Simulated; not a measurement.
## CdAu₃ (I4/mmm)

Theory: DFT PBE, scalar-relativistic, plane waves, PAW.

Settings: cutoff 420 eV, Γ-centred mesh 14×14×14 on the computed 4-atom cell, Gaussian smearing of 0.10 eV; no spin polarisation.

The structure is relaxed at this level of theory with its symmetry kept. Whether it is the stable form of this composition wasn't checked.

```
Cd Au
1.0
    -2.10325    2.10325    4.19246
     2.10325   -2.10325    4.19246
     2.10325    2.10325   -4.19246
Cd Au
1 3
Direct
  0.00000 0.00000 0.00000
  0.75000 0.25000 0.50000
  0.25000 0.75000 0.50000
  0.50000 0.50000 0.00000
```

```
Space group                                                       : I4/mmm (No. 139)
Volume per atom                                                   : 18.55 Å³
Formation energy from the elements' standard states (uncorrected) : -0.133 eV/atom
Kohn–Sham band gap                                                : none (metal)
Density of states at the Fermi level                              : 1.20 states/eV per cell
Bulk modulus                                                      : 117 GPa
Its pressure derivative                                           : 5.8
Bader charges (e)                                                 : Cd (1 in the cell) 0.64, Au (2 in the cell) -0.21, Au (1 in the cell) -0.22
```

Spin-orbit coupling is left out, which matters for the bands of heavy elements.

Time and hardware: 11 of the runs behind this took 5.2 to 91 s of wall time each (median 44 s), on 1 to 2 threads of AMD EPYC 9R45 (Zen 5), where recorded. Among them: PBE fixed-volume relaxation (7 runs), 41 to 57 s each on one thread; PBE cell relaxation, 47 s on 2 threads; PBE single point, 91 s on one thread. This isn't a like-for-like benchmark. Some hosts were shared, so the times are rough. The program was a development build.
